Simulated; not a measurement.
**Rh: checking an input**

System: Rh, the coordinates of a database entry, unrelaxed (space group Fm-3m); the cell holds 1 atom. Forces or pressure are large there, so the entry is far from the computed equilibrium and may be faulty or of a sample under other conditions. Source: COD entry 2100454; it may be a high-temperature, high-pressure or metastable form.

These are results of a development build ahead of 0.2.0, DFT, PBE, PAW, plane waves, scalar-relativistic, not measurements.

```yaml
crystal:
  lattice:
    - [0.0, 1.79548, 1.79548]
    - [1.79548, 0.0, 1.79548]
    - [1.79548, 1.79548, 0.0]
  atoms:
    - { symbol: Rh, position: [0.0, 0.0, 0.0] }
hamiltonian:
  xc: pbe
  pseudopotentials: { kind: paw }
basis:
  ecutwfc: 60
kpoints:
  mp_grid: { grid: [14, 14, 14] }
scf:
  occupations: { method: fermi_dirac, width: 0.1 }
  lower_state_search: "off"
  max_iter: 100
output:
  forces: true
  stress: true
```

The run was started with:
```sh
dft run input.yaml --threads 2 --pin off --max-ram 5120MiB --backend cpu --events-out ev --progress --plain --runs-dir out
```

Machine: 2 threads of Arm Neoverse V1 (shared host).

Q: Does the program run this input?

A: No, it refuses it: inconsistent input (basis.ecutwfc, kpoints): the smallest per-k basis holds n_pw = 8 plane waves (k-point 103, counted from 0 among those solved) but the deck needs at least 10 band(s) per channel, and no run solves more bands than the smallest per-k basis has plane waves [...]

Q: What has to change?

A: The setting at fault is “cutoff 60 eV”: with Fermi–Dirac smearing of 0.1 eV and the automatic number of bands the same cell converges in 6 iterations, with no gap on the k-mesh.
